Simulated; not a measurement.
Na2PtH4 (started from an entry of an open crystallographic database) with hydrogen sites as listed at its r2SCAN geometry, run at 2 levels of theory. (Simulation; no magnetic order is allowed.)

The PBE+SOC input:
```yaml
crystal:
  lattice:
    - [-2.6041015745, 2.6041015745, 3.314285176]
    - [2.6041015745, -2.6041015745, 3.314285176]
    - [2.6041015745, 2.6041015745, -3.314285176]
  atoms:
    - { symbol: Na, position: [0.75, 0.25, 0.5] }
    - { symbol: Na, position: [0.25, 0.75, 0.5] }
    - { symbol: H, position: [0.22320157, 0.22320157, 0.4464031399] }
    - { symbol: H, position: [0.22320157, 0.77679843, 0.0] }
    - { symbol: H, position: [0.77679843, 0.77679843, 0.5535968601] }
    - { symbol: H, position: [0.77679843, 0.22320157, 0.0] }
    - { symbol: Pt, position: [0.0, 0.0, 0.0] }
kpoints:
  mp_grid: { grid: [8, 8, 8] }
  band_path:
    path:
      - [0.0, 0.0, 0.0]
      - [0.0, 0.0, 0.5]
      - [0.25, 0.25, 0.25]
      - [0.0, 0.5, 0.0]
      - [0.5, 0.5, -0.5]
      - [0.4043391486, 0.5956608514, -0.4043391486]
      - [-0.4043391486, 0.4043391486, 0.4043391486]
      - [-0.3086782973, 0.3086782973, 0.5]
      - [0.5, 0.5, -0.3086782973]
      - [0.338542, -0.338542, -0.5]
    npoints: 1
hamiltonian:
  xc: pbe
scf:
  occupations: { method: fixed }
  n_extra_bands: 10
magnetization:
  noncollinear: true
  spin_orbit: true
output:
  forces: true
  stress: true
  eigenvalues: true
  write_density: true
  write_potential: true
  elf: true
  volumetric_format: npy
```

Main results, then, where recorded, the levels near the gap in eV from the Fermi energy (columns number the bands from 0), one row a point of the path (Γ, X, P, N, M, S, S₀, R, G, G–M (0.16)):
```
Crystal: 7 atoms, lattice volume = 89.901 Å³
Symmetry: 16 space group operations + 16 with time reversal
Magnetic group: BNS 139.532 (UNI 1192)
```
```
Basis set: ecut = 420 eV, 1779 PW (Γ)
Bands: 50, of which v1, the nominal top of the filled ones, is band 40 counted from 1 (39 counted from 0)
k-points: 59 of 512
Free energy (F): -15596.542205 eV
Fermi energy:    3.350703 eV
--- Forces (eV/Å), atoms counted from 1 ---
  atom   1  Na      0.00000      0.00000      0.00000
  atom   2  Na      0.00000      0.00000      0.00000
  atom   3  H       0.09120      0.09120      0.00000
  atom   4  H     -0.09120      0.09120      0.00000
  atom   5  H     -0.09120    -0.09120      0.00000
  atom   6  H       0.09120    -0.09120      0.00000
  atom   7  Pt      0.00000      0.00000      0.00000
--- Stress (GPa, compression-positive) ---
        1.684191       0.000000       0.000000
        0.000000       1.684191       0.000000
        0.000000       0.000000       1.128912
  P = ⅓ Tr σ = 1.4991 GPa (14.991 kbar)
```
```tsv
band_30	band_31	band_32	band_33	band_34	band_35	band_36	band_37	band_38	band_39	band_40	band_41	band_42	band_43	band_44	band_45
-1.577	-1.577	-1.125	-1.125	-0.669	-0.669	-0.640	-0.640	-0.509	-0.509	6.303	6.303	6.346	6.346	6.584	6.584
-1.632	-1.632	-1.398	-1.398	-1.290	-1.290	-0.581	-0.581	-0.273	-0.273	3.662	3.662	4.061	4.061	7.291	7.291
-1.973	-1.973	-1.437	-1.437	-1.307	-1.307	-0.475	-0.475	-0.212	-0.212	2.518	2.518	6.461	6.461	8.188	8.188
-1.606	-1.606	-1.486	-1.486	-0.816	-0.816	-0.598	-0.598	-0.194	-0.194	4.353	4.353	5.284	5.284	6.721	6.721
-1.715	-1.715	-1.405	-1.405	-1.349	-1.349	-0.442	-0.442	-0.014	-0.014	1.892	1.892	4.356	4.356	6.206	6.206
-1.583	-1.583	-1.413	-1.413	-1.328	-1.328	-0.476	-0.476	-0.002	-0.002	2.187	2.187	4.828	4.828	6.443	6.443
-1.583	-1.583	-1.413	-1.413	-1.328	-1.328	-0.476	-0.476	-0.002	-0.002	2.187	2.187	4.828	4.828	6.443	6.443
-1.646	-1.646	-1.483	-1.483	-1.353	-1.353	-0.495	-0.495	-0.005	-0.005	2.448	2.448	5.237	5.237	6.144	6.144
-1.646	-1.646	-1.483	-1.483	-1.353	-1.353	-0.495	-0.495	-0.005	-0.005	2.448	2.448	5.237	5.237	6.144	6.144
-1.635	-1.635	-1.484	-1.484	-1.347	-1.347	-0.483	-0.483	0.000	0.000	2.298	2.298	5.063	5.063	6.301	6.301
```

The PBE+SOC gap is indirect, 1.89 eV (G–M (0.16 of the way from G) to M), below the direct gap of 1.91 eV at M. Least and direct gap differ so little that the kind isn't settled.

Question: In the first input these blocks are replaced (the band path and keys that only write files left aside):
```yaml
kpoints:
  mp_grid: { grid: [4, 4, 4] }
hamiltonian:
  xc: pbe0
scf:
  occupations: { method: fixed }
  n_extra_bands: 5
```
(magnetization left out)
What comes out?

Answer:
```
Basis set: ecut = 420 eV, 1779 PW (Γ)
Bands: 25, of which v1, the nominal top of the filled ones, is band 20 counted from 1 (19 counted from 0)
k-points: 13 of 64
Exchange kernel: α = 0.2500, full range, Wigner–Seitz truncation, v(0) = 11131.0364 eV·Å³, q-mesh 4×4×4
hybrid outer 1: dexx = +1.332e-2 eV, tail = 4.02e-5 eV
hybrid outer 2: dexx = +1.400e-6 eV, tail = 3.44e-8 eV, Δε = 3.60e-3 eV, ΔF = 2.11e-3 eV/Å
Free energy (F): -15562.466384 eV
Fermi energy:    1.817383 eV
--- Forces (eV/Å), atoms counted from 1 ---
  atom   1  Na      0.00000      0.00000      0.00000
  atom   2  Na      0.00000      0.00000      0.00000
  atom   3  H       0.00520      0.00520      0.00000
  atom   4  H     -0.00520      0.00520      0.00000
  atom   5  H     -0.00520    -0.00520      0.00000
  atom   6  H       0.00520    -0.00520      0.00000
  atom   7  Pt      0.00000      0.00000      0.00000
--- Stress (GPa, compression-positive) ---
        0.666078       0.000000       0.000000
        0.000000       0.666078       0.000000
        0.000000       0.000000       0.434563
  P = ⅓ Tr σ = 0.5889 GPa (5.889 kbar)
```
```tsv
band_15	band_16	band_17	band_18	band_19	band_20	band_21	band_22
-1.043	-1.043	-0.755	-0.441	-0.441	8.697	8.746	9.136
-1.314	-1.177	-0.931	-0.772	-0.348	5.786	6.266	9.603
-1.797	-1.314	-0.752	-0.752	-0.323	4.581	8.944	10.665
-1.438	-1.034	-0.902	-0.392	-0.288	6.585	7.644	9.080
-1.278	-1.278	-0.776	-0.776	0.000	3.941	6.493	8.498
-1.423	-1.060	-0.836	-0.799	0.019	4.247	6.997	8.853
-1.423	-1.060	-0.836	-0.799	0.019	4.247	6.997	8.853
-1.357	-1.262	-0.925	-0.775	0.016	4.527	7.431	8.603
-1.357	-1.262	-0.925	-0.775	0.016	4.527	7.431	8.603
-1.352	-1.262	-0.888	-0.775	0.022	4.367	7.240	8.845
```
The PBE0 gap is indirect, 3.92 eV (G–M (0.16 of the way from G) to M), below the direct gap of 3.94 eV at M. With the atoms held, the mean pressure is +0.6 GPa (compression positive). The stress of a hybrid is loosely converged here.

The hybrids run on coarser meshes, which limits their stresses and small splittings of levels.

Totals of different functionals, or with and without spin-orbit coupling, can't be compared.

Only the levels marked +SOC include spin-orbit coupling.

The meshes of the hybrids are coarse, so their gaps aren't converged to the digits shown.

Run times: 5 timed runs behind this (inputs of 7 atoms) needed 3.5 to 38 s of wall time each (median 13 s), on 2 threads of AMD EPYC 7R13 (Zen 3), plus one NVIDIA H100 GPU for 2 of the runs. Among them: PBE band structure, 3.5 s on 2 threads; PBE relaxation, 6.1 s on 2 threads; r2SCAN relaxation, 13 s on 2 threads; PBE0 single point, 38 s on one NVIDIA H100 GPU, with 2 threads. The times give a sense of scale, and aren't a controlled comparison. The hosts were shared, so the times are rough. The program was a development build.
